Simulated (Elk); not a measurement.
NbRu: equation of state with LDA

The system is NbRu.

```
CELL_PARAMETERS angstrom
2.32893 -1.63712 0.00000
2.32893 1.63712 0.00000
-0.01449 0.00000 4.23709
ATOMIC_POSITIONS crystal
Ru 0.50000 0.50000 0.50000
Nb 0.00000 0.00000 0.00000
```

The cell comes from a database or a generator and needn't be the stable form of this composition.

* Program: Elk 11.2.3 (patched build)
* Task: equation of state
* Functional: LDA
* Potentials or basis: APW+lo converged
* rgkmax: 10
* k mesh: 10 × 10 × 6
* Occupations: fermi-dirac, width 0.05 eV
* Spin: no spin polarisation
* Muffin-tin radii: Ru 2.37, Nb 2.37 bohr
* gmaxvr: 20
* lmaxapw: 10
* lmaxo: 10
* nrmtscf: 1.5
* nxlo: 2
* lorbcnd: yes
* nempty: 8
* epspot: 1e-06
* epsengy: 1e-05
* maxscl: 120
* tforce: yes

The equilibrium volume is 15.15 Å³/atom (rough: see the caveat) and the bulk modulus at fixed shape and positions is 263 GPa (rough).

Energy against volume, from the lowest point:
| volume (Å³/atom) | energy (meV/atom) |
| --- | --- |
| 15.186 | 0.00 |
| 15.509 | 6.64 |
| 15.832 | 23.27 |
| 16.155 | 48.77 |
| 16.478 | 82.20 |
| 16.801 | 122.75 |
| 17.124 | 169.55 |

All runs of the series together: 61 min on 2 threads of Intel(R) Xeon(R) Processor @ 2.50GHz (Skylake/Cascade Lake), on a shared host.

Caveat: the minimum lies near or beyond the end of the volumes run; the cell was scaled at fixed shape and fractional positions, which overstates the stiffness of a crystal with free parameters, most of all of layers and chains.
